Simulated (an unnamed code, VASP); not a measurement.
# One calculation of FePt3 (Isoferroplatinum), two programs

```xyz
4
Lattice="3.8640 0.0000 0.0000 0.0000 3.8640 0.0000 0.0000 0.0000 3.8640" Properties=species:S:1:pos:R:3 pbc="T T T"
Pt    1.9320    1.9320    0.0000
Pt    1.9320    0.0000    1.9320
Pt    0.0000    1.9320    1.9320
Fe    0.0000    0.0000    0.0000
```

Alike in both runs: task band structure; functional r2SCAN; k mesh 5 × 5 × 5; occupations fermi-dirac, width 0.05 eV; collinear spin, ferromagnetic start, spin-orbit coupling.

```csv
,VASP,unnamed code
version,VASP 6.6.1,unnamed code
potentials or method,"VASP PAW PBE potentials, release 64 (Pt, Fe)",unnamed-code PAW
plane-wave cutoff (eV),520,500
valence electrons in the cell,38,70
```

VASP gave:

| Property | Result |
| --- | --- |
| gap on the k mesh at the Fermi level (eV) | none |
| pressure (GPa) | 5.1 |
| net moment per atom (μB) | 1.16 |

**Question.** Which values does the unnamed code return?

**Answer.** gap on the k mesh at the Fermi level (eV): none; pressure (GPa): 4.3; net moment per atom (μB): 1.16.

A gap of «none» marks a metal or a gap that the smearing closes. The functional is the same, so the differences come from potentials, cutoffs and numerics. The two sets of potentials don't hold the same shells in valence.

Caveats: the PAW data sets were made with another functional, which shifts forces and pressure a little (VASP); the magnetic or orbital state may not be the lowest (unnamed code); the PAW data sets come from PBE, with cores solved anew for the run's functional, which leaves a small shift of forces and pressure (unnamed code).

Time and hardware:

- unnamed code: 282 s of wall time on 1 thread of an Intel Xeon at 2.3 GHz, started by `dft run input.yaml --threads 1 --pin off --max-ram 3584MiB --backend cpu --events-out ev --progress --plain --runs-dir out`.

Each run was timed once on a shared host, so it is rough. A time includes anything else that the run computed. The unnamed code was a development build.
